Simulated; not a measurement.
Start of a relaxation, 1 MeSH a cell, flat, over a top S site (ZrS₂, P-3m1 (No. 164), (0 0 1) face):

```
CELL_PARAMETERS angstrom
10.90506 0.00000 0.00000
-5.45253 9.44406 0.00000
0.00000 0.00000 22.73401
ATOMIC_POSITIONS crystal
S 0.22222 0.11111 0.35190
S 0.22222 0.44444 0.35190
S 0.22222 0.77778 0.35190
S 0.55556 0.11111 0.35190
S 0.55556 0.44444 0.35190
S 0.55556 0.77778 0.35190
S 0.88889 0.11111 0.35190
S 0.88889 0.44444 0.35190
S 0.88889 0.77778 0.35190
Zr 0.00000 0.00000 0.41629
Zr 0.00000 0.33333 0.41629
Zr 0.00000 0.66667 0.41629
Zr 0.33333 0.00000 0.41629
Zr 0.33333 0.33333 0.41629
Zr 0.33333 0.66667 0.41629
Zr 0.66667 0.00000 0.41629
Zr 0.66667 0.33333 0.41629
Zr 0.66667 0.66667 0.41629
S 0.11111 0.22222 0.48069
S 0.11111 0.55556 0.48069
S 0.11111 0.88889 0.48069
S 0.44444 0.22222 0.48069
S 0.44444 0.55556 0.48069
S 0.44444 0.88889 0.48069
S 0.77778 0.22222 0.48069
S 0.77778 0.55556 0.48069
S 0.77778 0.88889 0.48069
C 0.84463 0.24589 0.63448
S 0.92888 0.13844 0.63448
H 0.77778 0.22222 0.67435
H 0.92713 0.35955 0.63448
H 0.77778 0.22222 0.59462
H 0.79799 0.01121 0.63448
```

These are results of DFT PBE+D3(BJ), scalar-relativistic, plane waves, PAW, not measurements. Cutoff 420 eV; k points 2×2×1 on the computed 33-atom cell (Γ-centred); Gaussian smearing, width 0.05 eV; no spin polarisation. The cell repeats along c with a dipole correction in the vacuum.

Atoms 1, 2, 3, 4, 5, 6, 7, 8, 9 (counted from 1) are held. The cell is fixed. Force threshold 0.04 eV/Å.

Problem. Where does it end?

Solution. The energy falls by 0.162 eV in 28 steps, to:

```
CELL_PARAMETERS angstrom
10.90506 0.00000 0.00000
-5.45253 9.44406 0.00000
0.00000 0.00000 22.73401
ATOMIC_POSITIONS crystal
S 0.22222 0.11111 0.35190
S 0.22222 0.44444 0.35190
S 0.22222 0.77778 0.35190
S 0.55556 0.11111 0.35190
S 0.55556 0.44444 0.35190
S 0.55556 0.77778 0.35190
S 0.88889 0.11111 0.35190
S 0.88889 0.44444 0.35190
S 0.88889 0.77778 0.35190
Zr 0.99977 0.00002 0.41646
Zr 0.99990 0.33291 0.41610
Zr 0.99985 0.66665 0.41616
Zr 0.33317 0.00002 0.41619
Zr 0.33293 0.33304 0.41644
Zr 0.33328 0.66652 0.41620
Zr 0.66675 0.99983 0.41622
Zr 0.66672 0.33328 0.41623
Zr 0.66685 0.66687 0.41642
S 0.11038 0.22196 0.48063
S 0.11102 0.55544 0.48071
S 0.11109 0.88883 0.48074
S 0.44445 0.22212 0.48078
S 0.44429 0.55553 0.48082
S 0.44456 0.88893 0.48075
S 0.77805 0.22204 0.48062
S 0.77788 0.55546 0.48080
S 0.77791 0.88927 0.48069
C 0.99659 0.30805 0.61970
S 0.90015 0.11727 0.60925
H 0.97039 0.33771 0.66192
H 0.10917 0.33979 0.61947
H 0.97680 0.36212 0.58343
H 0.76874 0.10090 0.60777
```

The end is the local minimum or symmetric point that this start leads to.

Cost: 1 run of about 27 core-minutes, on Intel Xeon 6975P-C (Granite Rapids) (shared hosts).